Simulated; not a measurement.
Runs of the program on Ti2GeC. Symmetry: P6_3/mmc, No. 194, hexagonal system. Conventional cell: a = 3.087 Å, b = 3.087 Å, c = 12.916 Å, α = 90.00°, β = 90.00°, γ = 120.00°. Ge (site symmetry -6m2) is surrounded by 6 Ti at 2.74 Å and 6 Ge at 3.09 Å. Ti (site symmetry 3m) has 3 C at 2.12 Å as nearest neighbours. Around C (site symmetry -3m) lie 6 Ti at 2.12 Å. The cell is a database's computed one.

```tsv
level	cutoff (eV)	gap on the mesh (eV)	pressure (GPa)	relaxed volume (Å³/atom)
PBEsol	420	none	0.0	13.02
BLYP	420	none	0.0	(a)
LDA	420	none	0.0	12.69
revPBE	420	none	0.0	13.66
PBE	420	none	0.0	(b)
r2SCAN	500	none	0.0	13.31
RPBE	420	none	0.0	13.74
```

Alike in all rows: task relaxation of cell and atoms; potentials or basis built-in PAW; no spin polarisation; cell relaxed; k mesh 10 × 10 × 2; smearing fermi-dirac 0.05 eV.

Q: Estimate the missing entries.

A: (a) 14.02; (b) 13.45.

Caveats: the plane-wave basis is chosen anew once the cell has moved, so the energies of steps on either side of that aren't comparable; the PAW data sets come from PBE, with cores solved anew for the run's functional, which leaves a small shift of forces and pressure (some runs).

A k mesh can miss the band edges, and the runs leave out spin-orbit coupling on Ge.

A gap of «none» marks a metal or a gap under the smearing width.

Wall-clock times with 8 atoms in the input: PBE cell relaxation, 12 s; PBEsol cell relaxation, 12 s; RPBE cell relaxation, 16 s; revPBE cell relaxation, 17 s; LDA cell relaxation, 19 s; BLYP cell relaxation, 20 s; r2SCAN cell relaxation, 23 s. They ran on 4 threads of Arm Neoverse V2. The times give a sense of scale, and aren't a controlled comparison. The hosts were shared, so the times are rough. The program was a development build.
